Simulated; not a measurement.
## GaP: what symmetry allows forces and stress to be

```
Ga P
1.0
     0.05450    2.63534    2.63534
     2.68985    0.00000    2.68985
     2.68985    2.68985    0.00000
Ga P
1 1
Direct
  0.98093 0.00636 0.00636
  0.76907 0.74364 0.74364
```

The calculation used DFT PBEsol, scalar-relativistic, plane waves, PAW.

Settings: cutoff 420 eV, Γ-centred mesh 8×8×8 on the computed 2-atom cell, Gaussian smearing of 0.02 eV; no spin polarisation.

This distorted cell has space group R3m, with 6 operations.

Task: Without a calculation: in which directions can each atom feel a force?

Result: A force must be left unchanged by every operation that keeps its atom in place, so it lies in the space that those operations leave fixed. Atoms that the group maps onto each other feel forces of one size.
```
atom site symmetry operations at the site equivalent to atom allowed force (Cartesian)
 Ga1             3m                       6                   1  along (-0.58, 0.58, 0.58)
  P2             3m                       6                   2  along (-0.58, 0.58, 0.58)
```

That leaves 2 independent force components of 6, tied by 1 condition that the forces sum to zero, so 1 remains. A relaxation in this cell that keeps the symmetry moves the atoms in these directions alone.

Task: And the stress tensor?

Result: It must be invariant under the point group, which leaves 2 independent components: xx = yy, xx = zz, yy = zz, xz = xy. Further linear relations between components hold in this frame.

Task: Do the computed values obey this?

Result: Yes. Forces (eV/Å):
```
Ga1 -0.479  0.479  0.479
P2   0.479 -0.479 -0.479
```

Stress (GPa, compression positive, xx yy zz yz xz xy): 6.14 6.14 6.14 -0.58 0.58 0.58. The program imposes the same operations on density, forces and stress, so this confirms the analysis and is no independent test of the calculation.

The PBEsol single point behind this (2 atoms in its input) took 2.9 s on one thread (processor not recorded). The program was a development build.
